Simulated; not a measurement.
# Te2Mo: settings compared

One slab, Te2Mo, is run at these levels: RPBE+D3(BJ), LDA; tasks: relaxation of cell and atoms.

Program: an electronic-structure code. These are calculated values, not measurements. Logs are shortened: lines on timing, memory, paths and dates and some standing lists are left out, and cuts for length are marked.

**1. Starting point**

The cell holds a slab with vacuum, 9 atoms: a = 3.562 Å, b = 3.562 Å, c = 31.563 Å, α = 90.00°, β = 90.00°, γ = 120.00°.

**2. Relaxation of cell and atoms, RPBE+D3(BJ)**

File input.yaml:

```yaml
crystal:
  lattice:
    - [3.5624185427, 0.0, 0.0]
    - [-1.7812092714, 3.0851449569, 0.0]
    - [0.0, 0.0, 31.56326574]
  atoms:
    - { symbol: Te, position: [0.0, 0.0, 0.05676208] }
    - { symbol: Te, position: [0.3333333333, 0.6666666667, 0.28898622] }
    - { symbol: Te, position: [0.3333333333, 0.6666666667, 0.82440425] }
    - { symbol: Te, position: [0.3333333333, 0.6666666667, 0.17559575] }
    - { symbol: Te, position: [0.3333333333, 0.6666666667, 0.71101378] }
    - { symbol: Te, position: [0.0, 0.0, 0.94323792] }
    - { symbol: Mo, position: [0.3333333333, 0.6666666667, 0.0] }
    - { symbol: Mo, position: [0.0, 0.0, 0.23230601] }
    - { symbol: Mo, position: [0.0, 0.0, 0.76769399] }
hamiltonian:
  xc: rpbe
  pseudopotentials: { kind: paw }
  dispersion: d3bj
kpoints:
  mp_grid: { grid: [9, 9, 1] }
scf:
  occupations: { method: fermi_dirac, width: 0.05 }
output:
  forces: true
  stress: true
  eigenvalues: true
relax:
  f_tol: 0.01
  max_steps: 40
  cell: { stress_tol: 0.05 }
```

Potentials or basis: built-in PAW.

Run with:

```console
> dft run input.yaml --threads 4 --pin off --max-ram 11264MiB --backend cpu --events-out ev --progress --plain --runs-dir out
```

Output:

```text
Warning: RAYON_NUM_THREADS=4 ignored (pool sized by the plan → 4); use --threads N
Engine: dft, aarch64-unknown-linux-gnu
Pseudopotentials: kind: paw
Pseudopotential: Te, paw, valence charge 16, recommended cutoff 420 eV (normal), Te.paw
Pseudopotential: Mo, paw, valence charge 14, recommended cutoff 420 eV (normal), Mo.paw
Functional definition: RPBE
  parameter kappa = 0.804
  parameter beta = 0.06672455060314922
  exchange = rpbe_x(kappa = kappa, mu = beta*pi^2/3)
  correlation = pbe_c(beta = beta)
Crystal: 9 atoms, lattice volume = 346.899 Å³
Basis set: ecut = 420 eV, 6699 PW (Γ), exchange–correlation on 48×48×432 points (8 copies of the dense FFT grid, shifted against one another)
Bands: 83, of which v1, the nominal top of the filled ones, is band 69 counted from 1 (68 counted from 0)
Symmetry: 12 space group operations
Space group: P-6m2 (ITA 187), of the structure as read, at distance tolerance 7.0e-5 Å
k-points: 12 of 81 (time reversal used)
Non-local potential: Te, projectors of the file, l = 0: 2, l = 1: 2, l = 2: 2, l = 3: 2
Non-local potential: Mo, projectors of the file, l = 0: 3, l = 1: 2, l = 2: 2, l = 3: 1
PAW form: soft (Blöchl's): semilocal exchange-correlation on the pseudo side does not see the compensation charge
PAW frozen core: Te, regenerated for the run's functional, and the local potential with it (the file was generated under x = pbe(κ = 0.804, μ = 0.2195149727645171), c = pbe(β = 0.06672455060314922))
PAW frozen core: Mo, regenerated for the run's functional, and the local potential with it (the file was generated under x = pbe(κ = 0.804, μ = 0.2195149727645171), c = pbe(β = 0.06672455060314922))
PAW one-centre angular grid: Te, 590 points (default); XC on 64 Gauss nodes
PAW one-centre angular grid: Mo, 590 points (default); XC on 64 Gauss nodes
Initial density: superposition of atomic densities (neutral atoms: chi_scale 0, normalization atom), corrected by the library's trained network
Initial wavefunctions: pseudopotential atomic-orbital guess
Functional: x = rpbe, c = pbe(β = 0.06672455060314922)
SCF iter   1: F=—  HF=-56846.610666 eV  |F-HF|=—  |Δ(HF+E_count)|=         —  Δρ=4.19e-3  dr2=1.23e-1  ethr=1.77e-3  ⟨swp⟩=8.5  Hψ=3993  notcnv=0  defer=2
preconditioner: auto → Resta (q_TF=auto, 2.340 Å⁻¹)  ε∞=5.3  [insulator: Δε(μ)=0.953 eV  Ē_g=7.044 eV  σ=0.050 eV  W_gap=1.00  n_scr=88 (ndim 8)  ℏωp=14.7 eV  f_vac=0.327  D(μ)=0.00/eV (n_scr^D=0)  ε∞_Penn≈5.3  vacuum switching on, ρ_ref=3.6e-3 e/Å³]
SCF iter   2: F=—  HF=-56846.616301 eV  |F-HF|=—  |Δ(HF+E_count)|=   5.64e-3  Δρ=2.45e-3  dr2=2.86e-2  ethr=8.91e-5  ⟨swp⟩=2.7  Hψ=1620  notcnv=0  defer=36
SCF iter   3: F=—  HF=-56846.618062 eV  |F-HF|=—  |Δ(HF+E_count)|=   1.76e-3  Δρ=1.52e-3  dr2=4.74e-3  ethr=2.07e-5  ⟨swp⟩=2.0  Hψ=1120  notcnv=0  defer=36
SCF iter   4: F=—  HF=-56846.621577 eV  |F-HF|=—  |Δ(HF+E_count)|=   3.51e-3  Δρ=6.49e-4  dr2=3.46e-3  ethr=3.43e-6  ⟨swp⟩=2.0  Hψ=1230  notcnv=0  defer=36
SCF iter   5: F=—  HF=-56846.621748 eV  |F-HF|=—  |Δ(HF+E_count)|=   1.71e-4  Δρ=1.25e-4  dr2=1.03e-4  ethr=2.51e-6  ⟨swp⟩=2.0  Hψ=1102  notcnv=0  defer=36
SCF iter   6: F=—  HF=-56846.621808 eV  |F-HF|=—  |Δ(HF+E_count)|=   6.00e-5  Δρ=5.70e-5  dr2=2.65e-5  ethr=7.45e-8  ⟨swp⟩=2.3  Hψ=1298  notcnv=0  defer=36
SCF iter   7: F=—  HF=-56846.622068 eV  |F-HF|=—  |Δ(HF+E_count)|=   2.60e-4  Δρ=3.46e-5  dr2=1.19e-5  ethr=1.92e-8  ⟨swp⟩=2.1  Hψ=1299  notcnv=0  defer=36
SCF iter   8: F=—  HF=-56846.622068 eV  |F-HF|=—  |Δ(HF+E_count)|=   4.78e-7  Δρ=1.96e-5  dr2=3.74e-6  ethr=8.65e-9  ⟨swp⟩=2.0  Hψ=1206  notcnv=0  defer=36
SCF iter   9: F=—  HF=-56846.622068 eV  |F-HF|=—  |Δ(HF+E_count)|=   3.75e-7  Δρ=5.76e-6  dr2=2.13e-7  ethr=2.71e-9  ⟨swp⟩=2.0  Hψ=1212  notcnv=0  defer=36
SCF iter  10: F=-56846.622069 eV  HF=-56846.622069 eV  |F-HF|=1.97e-8  |Δ(HF+E_count)|=   2.72e-7  Δρ=1.68e-6  dr2=2.29e-8  ethr=7.25e-11  ⟨swp⟩=12.8  Hψ=4359  notcnv=0
SCF 1 converged in 10 iterations: F = -56846.622069 eV  dr2 = 2.29e-8
[... 409 lines left out ...]
SCF iter   5: F=—  HF=-56852.272046 eV  |F-HF|=—  |Δ(HF+E_count)|=   1.85e-8  Δρ=1.01e-6  dr2=9.58e-10  ethr=8.32e-11  ⟨swp⟩=3.0  Hψ=1928  notcnv=0
SCF iter   6: F=—  HF=-56852.272046 eV  |F-HF|=—  |Δ(HF+E_count)|=  4.15e-10  Δρ=2.42e-7  dr2=1.21e-10  ethr=1.00e-12  ⟨swp⟩=5.8  Hψ=3462  notcnv=0
SCF iter   7: F=-56852.272046 eV  HF=-56852.272046 eV  |F-HF|=1.46e-11  |Δ(HF+E_count)|=  1.46e-10  Δρ=6.42e-8  dr2=1.08e-11  ethr=1.00e-12  ⟨swp⟩=4.0  Hψ=3000  notcnv=0
SCF 32 converged in 7 iterations: F = -56852.272046 eV  dr2 = 1.08e-11
relax step  32: F+E_penalty+E_count = -56852.27204614 eV  Δ(F+E_penalty+E_count) = +1.423e-2 eV  max|allowed force component| = 3.313e-3 eV/Å  Δτ_max = 0.0000 Å  P = -0.003 GPa  Ω = 168.789 Å³  stress off target by 3.58e-3 GPa  SCF on the basis re-selected at this cell (its energy is not comparable with the rows above)  (7 SCF iters)
basis re-selected at this cell: Δ(F+E_penalty+E_count) = +1.423e-2 eV, ΔP = -0.013 GPa vs the last step (what re-selecting the basis moved, of the pressure what is left beyond the Pulay correction that the steps carried, after the strain that the cell walked since its last selection, with what the two solves' SCF thresholds leave and, on support functions, any second-order correction that the steps lacked; it is no measure of the basis error at this ecutwfc). The dense FFT grid was sized anew with the basis: this SCF ran on 24×24×135 points, the steps before it on 24×24×216, so part of this shift can come from that change (see relax.cell in the input reference). This SCF's stress stands 3.58e-3 GPa from its target on what of the cell is left free (relax.cell.stress_tol is 5.00e-2 GPa) and its largest allowed force component is 3.31e-3 eV/Å (relax.f_tol is 1.00e-2 eV/Å): within both
SCF converged after 7 iterations
Free energy (F): -56852.272046 eV
Harris-Foulkes:  -56852.272046 eV  (|F-HF|=1.46e-11)
Internal energy: -56852.250688 eV  (E = F + TS)
E sigma→0 (E₀):  -56852.261367 eV
Entropy (-TS):   -0.021359 eV (-2.373 meV/atom)
Fermi energy:    18.833300 eV
--- Per-component energies (eV) ---
  E_band       = -964.208311
  E_kinetic    = 2465.552283
  E_local      = -8714.446571  (includes V_loc(G=0)·N_el)
  E_nonlocal   = -1433.786953
  E_hartree    = 5386.968025
  E_xc         = -1321.627334
  E_vxc        = -1344.472462  (∫ρ·V_xc dr)
  E_paw        = -37656.440684  (= ΣΔE_a)
  E_vpaw       = -2710.989657  (= ΣTr[D̂ρ^β])
  E_aug_tail   = -0.000854  (compensation charges beyond the density's cutoff)
  E_ewald      = -15543.127202
  E_disp       = -34.834243  (pairwise vdW)
  E_core_change = -0.507154  (= ΣΔE_core)
  E_smearing   = -0.021359  (= −TS)
  E_closure    = 0.000000  (closes the sum)
  Σ components = -56852.272046   (vs F -56852.272046, Δ=0.00e0)
--- Forces (eV/Å), atoms counted from 1 ---
  atom   1  Te    -0.00000000    -0.00000000     0.00056632
  atom   2  Te     0.00000000     0.00000000     0.00331259
  atom   3  Te     0.00000000     0.00000000     0.00138668
  atom   4  Te     0.00000000     0.00000000    -0.00138668
  atom   5  Te     0.00000000     0.00000000    -0.00331259
  atom   6  Te    -0.00000000    -0.00000000    -0.00056632
  atom   7  Mo     0.00000000     0.00000000    -0.00000000
  atom   8  Mo    -0.00000000    -0.00000000    -0.00060834
  atom   9  Mo    -0.00000000    -0.00000000     0.00060834
  max |Σ_I F_I| component: 9.25e-18 eV/Å
--- Stress (GPa, compression-positive) ---
       -0.003577       0.000000      -0.000000
        0.000000      -0.003577       0.000000
       -0.000000       0.000000      -0.001454
  P = ⅓ Tr σ = -0.0029 GPa (-0.029 kbar)
--- Band table (eV; the first three rows and the last of 12) ---
  k-point 0: bands = ["-42.1462", "-42.1168", "-42.1168", "-18.9606", "-18.9606", "-18.9526", "-18.9526", "-18.9012", "-18.8972", "-18.8972", "-18.8972", "-18.8952", "-18.8952", "-18.8814", "-18.8814", "-18.8742", "-18.8742", "-18.8341", "-18.8341", "-18.8078", "-18.8078", "-18.8073", "-18.8073", "-18.7302", "-18.7302", "-18.7298", "-18.7298", "-18.6423", "-18.6275", "-18.6265", "-18.6265", "-18.6232", "-18.6232", "-16.5605", "-16.5478", "-16.5477", "-16.0521", "-16.0521", "-16.0061", "-16.0061", "-16.0061", "-16.0061", "2.6350", "2.8962", "3.8756", "4.3619", "4.7656", "5.3313", "10.5241", "11.6727", "12.2838", "14.2258", "14.6430", "15.8849", "16.8691", "16.8691", "16.9629", "16.9629", "16.9655", "16.9655", "16.9663", "17.8851", "17.8851", "17.9752", "17.9752", "18.0057", "18.0057", "18.6369", "18.8865", "22.1975", "22.1975", "22.2186", "22.2186", "22.8677", "22.8677", "23.0081", "23.0081", "23.3742", "23.3742", "23.3953", "23.3953", "24.8541", "26.3708"]
  k-point 1: bands = ["-42.1410", "-42.1116", "-42.1116", "-18.9608", "-18.9558", "-18.9516", "-18.9437", "-18.8999", "-18.8995", "-18.8982", "-18.8932", "-18.8908", "-18.8882", "-18.8842", "-18.8819", "-18.8786", "-18.8739", "-18.8294", "-18.8293", "-18.8121", "-18.8121", "-18.8087", "-18.8081", "-18.7320", "-18.7316", "-18.7212", "-18.7208", "-18.6380", "-18.6323", "-18.6293", "-18.6280", "-18.6246", "-18.6227", "-16.5413", "-16.5283", "-16.5283", "-16.1027", "-16.0626", "-16.0564", "-16.0564", "-16.0166", "-16.0166", "2.8884", "3.1351", "4.1200", "4.5955", "4.9830", "5.5114", "10.7985", "11.8723", "12.4834", "14.2853", "14.7344", "16.0136", "16.3851", "16.4747", "16.5249", "16.6517", "17.0844", "17.1897", "17.2001", "17.3582", "17.5297", "17.5706", "17.6808", "17.7299", "17.9696", "18.4636", "18.8904", "20.9797", "21.2408", "21.5524", "21.5685", "21.8064", "22.0874", "22.1120", "22.1512", "22.5664", "22.9898", "23.1590", "23.2638", "24.8264", "26.0221"]
  k-point 2: bands = ["-42.1279", "-42.0986", "-42.0986", "-18.9668", "-18.9626", "-18.9299", "-18.9212", "-18.9103", "-18.9046", "-18.8979", "-18.8972", "-18.8939", "-18.8866", "-18.8837", "-18.8794", "-18.8602", "-18.8600", "-18.8266", "-18.8262", "-18.8131", "-18.8127", "-18.8107", "-18.8098", "-18.7369", "-18.7363", "-18.6985", "-18.6982", "-18.6472", "-18.6434", "-18.6316", "-18.6282", "-18.6251", "-18.6104", "-16.4931", "-16.4795", "-16.4795", "-16.2286", "-16.1817", "-16.1817", "-16.0893", "-16.0431", "-16.0431", "3.6346", "3.8379", "4.8274", "5.2770", "5.6161", "6.0329", "11.5241", "12.3061", "12.9278", "14.2886", "14.5725", "15.0233", "15.0533", "15.4972", "15.6012", "16.2687", "16.4172", "16.5989", "16.8411", "17.0004", "17.1253", "17.2754", "17.3521", "17.6030", "17.6441", "17.8281", "17.8457", "19.6866", "20.2424", "20.3014", "20.5889", "21.0335", "21.0635", "21.1374", "21.6845", "21.9225", "22.4004", "22.8492", "23.4359", "24.2638", "24.5696"]
  k-point 11: bands = ["-42.0963", "-42.0671", "-42.0671", "-18.9737", "-18.9398", "-18.9153", "-18.9136", "-18.9076", "-18.9045", "-18.9035", "-18.8978", "-18.8886", "-18.8856", "-18.8759", "-18.8653", "-18.8512", "-18.8495", "-18.8347", "-18.8322", "-18.8205", "-18.8152", "-18.7882", "-18.7876", "-18.7041", "-18.7033", "-18.6867", "-18.6860", "-18.6590", "-18.6554", "-18.6533", "-18.6498", "-18.6015", "-18.5863", "-16.3795", "-16.3676", "-16.3648", "-16.3647", "-16.3198", "-16.3198", "-16.3099", "-16.2622", "-16.2622", "7.4694", "7.5684", "7.6025", "7.6654", "7.8453", "8.2210", "11.5917", "11.8479", "11.9316", "12.0949", "12.1615", "12.5686", "12.6380", "12.7792", "13.2439", "13.2937", "13.4906", "13.5784", "14.5474", "15.3985", "15.4949", "15.8574", "16.0346", "16.5288", "17.4895", "17.6974", "18.0471", "18.7254", "19.1498", "19.9298", "20.1186", "20.1580", "20.3691", "21.1651", "21.3335", "21.6915", "22.9213", "23.0212", "23.1086", "23.1894", "24.0224"]
--- Relaxed structure (31 steps of the walk, 31 accepted, 1 SCFs on fresh bases) ---
  F+E_penalty+E_count = -56852.27204614 eV   max|allowed force component| = 3.313e-3 eV/Å   (the final SCF, on the basis selected at the relaxed cell)
  cell:  # Å, volume = 168.7888 Å³
    - [3.143528101785213, 2.5473045498216438e-11, 0.0]
    - [-1.5717640509146669, 2.7223751936435328, 0.0]
    - [0.0, 0.0, 19.72323870475694]
  atoms:
    - { symbol: Te, position: [0.0, -2.17018904013385e-17, 0.09564939914653693] }
    - { symbol: Te, position: [0.3333333333333333, 0.6666666666666666, 0.4140977198096912] }
    - { symbol: Te, position: [0.3333333333333333, 0.6666666666666666, 0.7774893102573384] }
    - { symbol: Te, position: [0.3333333333333333, 0.6666666666666666, 0.22251068974266164] }
    - { symbol: Te, position: [0.3333333333333333, 0.6666666666666666, 0.5859022801903091] }
    - { symbol: Te, position: [-3.0814879110195774e-33, -2.17018904013385e-17, 0.9043506008534634] }
    - { symbol: Mo, position: [0.3333333333333333, 0.6666666666666666, 3.4121125705868357e-19] }
    - { symbol: Mo, position: [1.5407439555097887e-33, -2.17018904013385e-17, 0.31819085665654273] }
    - { symbol: Mo, position: [0.0, -2.17018904013385e-17, 0.6818091433434571] }
```

Wall time 5.9 min (4 threads of Arm Neoverse V2, shared host); peak memory 1.2 GiB.

What came out:

* Free energy: -56852.2720 eV
* Relaxed volume: 18.75 Å³/atom
* Relaxed cell: a = 3.144 Å, b = 3.144 Å, c = 19.723 Å, α = 90.00°, β = 90.00°, γ = 120.00°
* Space group after relaxing (to 0.05 Å): P-6m2 (No. 187)
* Energy gained by relaxing: 627.8 meV/atom
* Ionic steps: 32
* Largest force after relaxing: 0.003 eV/Å
* Band gap on the k mesh: none (metal or under the smearing width)

Forces in eV/Å, atoms in the order of the input:
```
Te   0.000  0.000  0.001
Te   0.000  0.000  0.003
Te   0.000  0.000  0.001
Te   0.000  0.000 -0.001
Te   0.000  0.000 -0.003
Te   0.000  0.000 -0.001
Mo   0.000  0.000  0.000
Mo   0.000  0.000 -0.001
Mo   0.000  0.000  0.001
```

Step by step:
| step | energy change (eV) | largest force (eV/Å) | volume (Å³) |
| --- | --- | --- | --- |
| 1 | 0.0000 | 1.2087 | 346.90 |
| 2 | -2.1096 | 1.5598 | 307.55 |
| 3 | -3.7333 | 0.5485 | 277.97 |
| 4 | -4.5202 | 0.9621 | 254.91 |
| 5 | -5.0736 | 0.1849 | 242.49 |
| 6 | -5.1073 | 0.0751 | 240.88 |
| 7 | -5.1081 | 0.0223 | 240.10 |
| 8 | -5.1084 | 0.0046 | 239.57 |
| 9 | -5.1099 | 0.0692 | 235.34 |
| 10 | -5.1138 | 0.1227 | 229.73 |
| 11 | -5.1180 | 0.0883 | 224.86 |
| 12 | -5.1232 | 0.0451 | 220.56 |
| 13 | -5.1288 | 0.0179 | 216.27 |
| 14 | -5.1351 | 0.0816 | 212.34 |
| 15 | -5.1373 | 0.2730 | 208.04 |
| 16 | -5.1542 | 0.0403 | 204.51 |
| 17 | -5.1675 | 0.0439 | 200.99 |
| 18 | -5.1837 | 0.0935 | 197.21 |
| 19 | -5.2046 | 0.0801 | 193.97 |
| 20 | -5.2297 | 0.1569 | 190.34 |
| 21 | -5.2618 | 0.0920 | 187.70 |
| 22 | -5.2997 | 0.2761 | 183.58 |
| 23 | -5.3404 | 0.3054 | 183.04 |
| 24 | -5.4144 | 0.2471 | 177.95 |
| 25 | -5.4940 | 0.2001 | 175.04 |
| 26 | -5.5808 | 0.2253 | 172.05 |
| 27 | -5.6498 | 0.1062 | 169.53 |
| 28 | -5.6623 | 0.0609 | 168.43 |
| 29 | -5.6641 | 0.0153 | 168.77 |
| 30 | -5.6641 | 0.0089 | 168.93 |
| 31 | -5.6642 | 0.0021 | 168.79 |
| 32 | -5.6500 | 0.0033 | 168.79 |

Final structure:
```
CELL_PARAMETERS angstrom
3.14353 0.00000 0.00000
-1.57176 2.72238 0.00000
0.00000 0.00000 19.72324
ATOMIC_POSITIONS crystal
Te 0.00000 0.00000 0.09565
Te 0.33333 0.66667 0.41410
Te 0.33333 0.66667 0.77749
Te 0.33333 0.66667 0.22251
Te 0.33333 0.66667 0.58590
Te 0.00000 0.00000 0.90435
Mo 0.33333 0.66667 0.00000
Mo 0.00000 0.00000 0.31819
Mo 0.00000 0.00000 0.68181
```

Caveat: the volume moved by over 15 %; the plane-wave basis is chosen anew once the cell has moved, so the energies of steps on either side of that aren't comparable; the PAW data sets come from PBE, with cores solved anew for the run's functional, which leaves a small shift of forces and pressure.

[end of part 1 of 2]
